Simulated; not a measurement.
# BaReH9: field gradients at two levels of theory

Cell: a Materials Project structure (computed, not necessarily an observed phase), taken as it stands.

```
CELL_PARAMETERS angstrom
2.81434 -4.23719 0.00000
2.81434 4.23719 0.00000
0.00000 0.00000 9.78175
ATOMIC_POSITIONS crystal
Ba 0.00000 0.00000 0.00000
Ba 0.00000 0.00000 0.50000
Re 0.38672 0.61328 0.25000
Re 0.61328 0.38672 0.75000
H 0.53450 0.46550 0.13010
H 0.46550 0.53450 0.86990
H 0.53450 0.46550 0.36990
H 0.46550 0.53450 0.63010
H 0.49777 0.86859 0.37554
H 0.86859 0.49777 0.62446
H 0.49777 0.86859 0.12446
H 0.86859 0.49777 0.87554
H 0.50223 0.13141 0.62446
H 0.13141 0.50223 0.37554
H 0.50223 0.13141 0.87554
H 0.13141 0.50223 0.12446
H 0.74516 0.76045 0.25000
H 0.76045 0.74516 0.75000
H 0.25484 0.23955 0.75000
H 0.23955 0.25484 0.25000
H 0.18844 0.81156 0.25000
H 0.81156 0.18844 0.75000
```

Atoms are numbered from 1 in the order listed; like atoms form one site, named after its first atom.

First run. Level of theory: DFT, PBE, plane waves and PAW, scalar-relativistic, 420 eV cutoff, Γ-centred 6×6×3 k-points, Fermi–Dirac smearing 0.02 eV.

```
site  atom  V_zz (10²¹ V/m²)     η
  Ba     1              8.19  0.09
  Re     3             -4.87  0.50
  H5     5              1.09  0.09
  H9     9              1.17  0.17
 H17    17              1.26  0.20
 H21    21              1.29  0.17
```

Second run. The same atoms and settings, except that the functional is r2SCAN and the cutoff is 500 eV.

(1) What does the second run give?

## Answers

(1) 

```csv
site,atom,V_zz,η,change of V_zz
Ba,1,8.35,0.06,+0.16
Re,3,-4.47,0.53,+0.40
H5,5,1.07,0.10,-0.02
H9,9,1.16,0.18,-0.01
H17,17,1.25,0.23,-0.01
H21,21,1.28,0.18,-0.01
```

The largest change of V_zz is on Re, from -4.87 to -4.47. In per cent, |V_zz| changes by +2 on Ba, -8 on Re, -2 to -1 on H (all sites that start above 0.5).

Spin–orbit coupling is left out, which by the program's warning shifts gradients at and beside heavy atoms such as Re by some per cent, and by up to a factor of two.
For the second run: The largest force is 0.4 eV/Å, so the atoms aren't at the calculated equilibrium and relaxing them would move these values.

Of two timed runs behind this (inputs of 22 atoms), the shorter needed 24 s of wall time and the longer 47 s, on one thread of Arm Neoverse V2. Launch command: `dft run input.yaml --threads 1 --pin off --max-ram 2560MiB --backend cpu --events-out ev --progress --plain --runs-dir out`. The hosts were shared, and the program was a development build.
